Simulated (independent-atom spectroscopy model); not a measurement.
## Data sheet for GdBi₂ClO₄ from an independent-atom model

Density 8.36 g/cm³ (from a cell in the Crystallography Open Database); formula mass 675 g/mol; mass fractions Gd 23.3 %, Bi 62.0 %, Cl 5.3 %, O 9.5 %.

**Microprobe k-ratios.** k-ratios are calculated against notional pure-element standards by Monte Carlo with 8000 tracks; absorption is included, secondary fluorescence is not, and H to Be give no line. Absorption of lines under 1 keV comes from tables that are poor there, so their k-ratios are uncertain by tens of per cent; lines near an edge of the matrix are ill-defined too.

Beam 20 keV at normal incidence, take-off angle 40°.

| line | mass share (%) | k-ratio | k / mass fraction | escaping fraction | mean depth (nm) |
| --- | --- | --- | --- | --- | --- |
| Gd Lα | 23.3 | 0.213 | 0.91 | 0.88 | 280 |
| Bi Mα | 62.0 | 0.531 | 0.86 | 0.65 | 340 |
| Cl Kα | 5.3 | 0.0387 | 0.74 | 0.56 | 330 |
| O Kα | 9.5 | 0.0304 | 0.32 | 0.12 | 370 |

**Electron backscattering and penetration.** Simulated by single-scattering Monte Carlo in a thick homogeneous target (6000 tracks per energy, so values carry statistical noise): Dirac partial-wave elastic cross sections of free atoms and continuous slowing down by the Joy-Luo formula, without straggling or secondary electrons. Tracks are followed down to 3 % of the beam energy or 100 eV, whichever is larger.

Beam tilt 45° from the normal.

```
beam (keV)  backscatter coefficient  mean exit energy / beam energy  depth holding 99 % of tracks (nm)  median deposition depth (nm)  radius holding 90 % of exits (nm)
         3                     0.47                            0.74                                 66                            17                                 36
        15                     0.52                            0.78                                740                           190                                400
        50                     0.54                            0.80                               4700                          1300                               2600
```

Of two timed runs behind this (inputs of 8 atoms), the shorter took 0.96 s of wall time and the longer 1.8 s, on one thread of Intel Xeon at 2.6 GHz (Ice Lake). The hosts were shared, so the times are rough.
